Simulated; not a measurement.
**K$_{2}$AgSb, settings compared**

Run with:

```bash
dft run input.yaml --threads 1 --pin off --max-ram 2560MiB --backend cpu --events-out ev --progress --plain --runs-dir out
```

Input:

```yaml
crystal:
  lattice:
    - [5.230754, 4.15354, 0.0]
    - [5.230754, -4.15354, 0.0]
    - [0.0, 0.0, -6.292938]
  atoms:
    - { symbol: K, position: [0.6822, 0.9744, 0.76] }
    - { symbol: K, position: [0.3178, 0.0256, 0.26] }
    - { symbol: K, position: [0.9744, 0.6822, 0.24] }
    - { symbol: K, position: [0.0256, 0.3178, 0.74] }
    - { symbol: Ag, position: [0.5023, 0.5023, 0.0] }
    - { symbol: Ag, position: [0.4977, 0.4977, 0.5] }
    - { symbol: Sb, position: [0.237, 0.763, 0.75] }
    - { symbol: Sb, position: [0.763, 0.237, 0.25] }
  symmetry: { tolerance: 0.0003 }
kpoints:
  mp_grid: { grid: [3, 3, 3], shift: [0, 0, 0] }
magnetization:
  spin_polarized: false
scf:
  occupations: { method: fermi_dirac }
hamiltonian:
  pseudopotentials: { kind: paw }
  xc: pbe
basis:
  ecutwfc: 420
output:
  forces: true
  stress: true
  eigenvalues: true
```

Origin of the cell: a database entry, scaled a little.

The smearing width isn't typed, so it takes its default of 0.1 eV.

Output of this run (shortened):

```
SCF iter   1: F=—  HF=-34304.510174 eV  Δρ=6.47e-4  dr2=1.07e-3  defer=1
SCF iter   2: F=—  HF=-34304.513159 eV  Δρ=3.52e-4  dr2=4.57e-4  defer=1
SCF iter   3: F=—  HF=-34304.513279 eV  Δρ=1.73e-4  dr2=1.10e-4
SCF iter   4: F=—  HF=-34304.513329 eV  Δρ=8.60e-5  dr2=2.70e-5
SCF iter   5: F=—  HF=-34304.513217 eV  Δρ=3.51e-5  dr2=6.80e-6
SCF iter   6: F=—  HF=-34304.513217 eV  Δρ=2.01e-5  dr2=1.96e-6
SCF iter   7: F=—  HF=-34304.513217 eV  Δρ=6.95e-6  dr2=2.45e-7
SCF iter   8: F=-34304.513217 eV  HF=-34304.513217 eV  Δρ=9.23e-7  dr2=3.47e-9
SCF 1 converged in 8 iterations: F = -34304.513217 eV  dr2 = 3.47e-9
SCF converged after 8 iterations
Free energy (F): -34304.513217 eV
Harris-Foulkes:  -34304.513217 eV  (|F-HF|=2.26e-10)
Internal energy: -34304.512289 eV  (E = F + TS)
E sigma→0 (E₀):  -34304.512753 eV
Entropy (-TS):   -0.000928 eV (-0.116 meV/atom)
Fermi energy:    6.562695 eV
--- Per-component energies (eV) ---
  E_band       = -1658.586792
  E_kinetic    = 2487.060621
  E_local      = -14460.442018  (includes V_loc(G=0)·N_el)
  E_nonlocal   = 937.194508
  E_hartree    = 6316.926034
  E_xc         = -1187.017822
  E_vxc        = -1321.490743  (∫ρ·V_xc dr)
  E_paw        = -20085.860511  (= ΣΔE_a)
  E_vpaw       = -1934.764085  (= ΣTr[D̂ρ^β])
  E_aug_tail   = 0.000609  (compensation charges beyond the density's cutoff)
  E_ewald      = -8312.373711
  E_smearing   = -0.000928  (= −TS)
  Σ components = -34304.513217   (vs F -34304.513217, Δ=0.00e0)
--- Forces (eV/Å), atoms counted from 1 ---
  atom   1  K     -0.023890    -0.019386     0.072567
  atom   2  K      0.023890     0.019386     0.072567
  atom   3  K     -0.023890     0.019386    -0.072567
  atom   4  K      0.023890    -0.019386    -0.072567
  atom   5  Ag    -0.021220     0.000000     0.000000
  atom   6  Ag     0.021220    -0.000000     0.000000
  atom   7  Sb     0.000000    -0.221373    -0.000000
  atom   8  Sb     0.000000     0.221373     0.000000
  max |Σ_I F_I| component: 1.39e-17 eV/Å
--- Stress (GPa, compression-positive) ---
        0.599778      -0.000000       0.000000
       -0.000000       0.962689       0.000000
        0.000000       0.000000       0.911468
  P = ⅓ Tr σ = 0.8246 GPa (8.246 kbar)
```

The same input was run again with these changes:

1. `basis.ecutrho_ratio` default → 9; `hamiltonian.dispersion` default → d3bjatm
2. `magnetization` { spin_polarized: false } → { spin_polarized: true } (starts: flip); `scf.eigensolver.kind` default → davidson; `basis.ecutwfc` 420 → "450 eV"; typed moments: none
3. `magnetization` { spin_polarized: false } → { spin_polarized: true } (starts: small); `scf.occupations.method` fermi_dirac → cold; `scf.occupations.width` default → 0.01; typed moments: K1 0.2, K2 0.2, K3 0.2, K4 0.2, Ag5 0.2, Ag6 0.2, Sb7 0.2, Sb8 0.2
4. `hamiltonian.hubbard` default → { sites: [{ species: Ag, l: d, u_eff: 5.0 }], double_counting: fll }; `scf.occupations.method` fermi_dirac → tetrahedron_uncorrected

| run | end | SCF iterations | P (GPa) | max force component (eV/Å) | moment (μB) | ΔE(σ→0) (meV/atom) |
| --- | --- | --- | --- | --- | --- | --- |
| base | converged | 8 | 0.82 | 0.221 | – | 0 |
| 1 | converged | 8 | -0.38 | 0.213 | – | – |
| 2 | converged | 13 | 0.82 | 0.221 | 0.00 | -0.44 |
| 3 | converged | 13 | 0.82 | 0.221 | 0.00 | -0.04 |
| 4 | converged | 9 | 1.15 | 0.422 | – | – |

Energies are compared only where functional, datasets, charge and starting cell are the same.

Caveats of the base run: no spin-orbit coupling, though heavy elements are present.

Run 2: spin is on but no moment was typed.
Run 3: a starting moment was lost.

The base run ran for 15 s on 1 thread of Intel(R) Xeon(R) Platinum 8375C CPU @ 2.90GHz (Ice Lake), with other jobs on the host, peak memory 0.54 GiB, from the program's own first density.
